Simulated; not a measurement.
Here is a calculation.

input.yaml

```yaml
crystal:
  lattice:
    - [3.905, 0.0, 0.0]
    - [0.0, 3.905, 0.0]
    - [0.0, 0.0, 3.905]
  atoms:
    - { symbol: Eu, position: [0.0, 0.0, 0.0], spin: 7.0 }
    - { symbol: Ti, position: [0.5, 0.5, 0.5], spin: 1.0 }
    - { symbol: O, position: [0.5, 0.0, 0.5] }
    - { symbol: O, position: [0.0, 0.5, 0.5] }
    - { symbol: O, position: [0.5, 0.5, 0.0] }
hamiltonian:
  xc: pbesol
  pseudopotentials: { kind: paw }
  hubbard:
    sites:
      - { species: Eu, l: f, u_eff: 6.0 }
      - { species: Ti, l: d, u_eff: 6.0 }
magnetization:
  spin_polarized: true
kpoints:
  mp_grid: { grid: [7, 7, 7] }
  band_path:
    path:
      - [[0.0, 0.0, 0.0], [0.0, 0.5, 0.0], [0.5, 0.5, 0.0], [0.0, 0.0, 0.0], [0.5, 0.5, 0.5], [0.0, 0.5, 0.0]]
      - [[0.5, 0.5, 0.0], [0.5, 0.5, 0.5]]
    npoints: 14
scf:
  occupations: { method: fermi_dirac, width: 0.05 }
  n_extra_bands: 12
output:
  forces: true
  stress: true
  eigenvalues: true
  fatbands: false
  write_density: true
  write_potential: true
  elf: true
  volumetric_format: npy
```

Potentials or basis: built-in PAW.

Run with:

```console
$ dft run input.yaml --threads 2 --pin off --max-ram 5632MiB --backend cpu --events-out ev --progress --plain --runs-dir out
```

Question: Estimate the net moment.

Answer: 7.00 μB per cell.

Question: What does it give for the band gap along the path?

Answer: 1.18 eV, direct.

Levels at the corners of the path, in eV from the valence-band top:
Spin up:
```tsv
point	band 24	band 25	band 26	band 27	band 28	band 29	band 30	band 31
Γ	-0.24	0.00	0.00	0.00	1.18	1.18	1.18	2.69
X	-0.40	-0.40	-0.21	-0.21	1.60	2.74	2.94	2.94
M	-0.38	-0.32	-0.32	-0.31	2.95	2.95	3.21	3.66
Γ	-0.24	0.00	0.00	0.00	1.18	1.18	1.18	2.69
R	-0.25	-0.01	-0.01	-0.01	3.42	3.42	3.42	4.75
X	-0.40	-0.40	-0.21	-0.21	1.60	2.74	2.94	2.94
M	-0.38	-0.32	-0.32	-0.31	2.95	2.95	3.21	3.66
R	-0.25	-0.01	-0.01	-0.01	3.42	3.42	3.42	4.75
```
Spin down:
| point | band 16 | band 17 | band 18 | band 19 | band 20 | band 21 | band 22 | band 23 | band 24 | band 25 |
| --- | --- | --- | --- | --- | --- | --- | --- | --- | --- | --- |
| Γ | -2.60 | -2.60 | -1.78 | -1.78 | -1.78 | 1.33 | 1.33 | 1.33 | 2.75 | 2.75 |
| X | -3.47 | -3.45 | -3.45 | -2.22 | -2.22 | 1.54 | 2.76 | 2.98 | 2.98 | 4.92 |
| M | -4.09 | -3.34 | -2.88 | -2.88 | -1.48 | 3.02 | 3.02 | 3.36 | 3.70 | 6.64 |
| Γ | -2.60 | -2.60 | -1.78 | -1.78 | -1.78 | 1.33 | 1.33 | 1.33 | 2.75 | 2.75 |
| R | -4.66 | -4.66 | -1.39 | -1.39 | -1.39 | 3.49 | 3.49 | 3.49 | 5.53 | 5.53 |
| X | -3.47 | -3.45 | -3.45 | -2.22 | -2.22 | 1.54 | 2.76 | 2.98 | 2.98 | 4.92 |
| M | -4.09 | -3.34 | -2.88 | -2.88 | -1.48 | 3.02 | 3.02 | 3.36 | 3.70 | 6.64 |
| R | -4.66 | -4.66 | -1.39 | -1.39 | -1.39 | 3.49 | 3.49 | 3.49 | 5.53 | 5.53 |

Caveat: the magnetic or orbital state may not be the lowest; spin-orbit coupling is left out, which moves the levels of the heavy elements; a cell with one magnetic atom can't hold antiferromagnetic order, which such compounds often take. The state reached can hang on the start; a lower one may exist.

Run time: the PBEsol+U band structure behind this (5 atoms in its input) needed 12 s on 2 threads of Arm Neoverse V1, with a peak memory of 0.53 GiB. The host was shared with other jobs. The program was a development build.
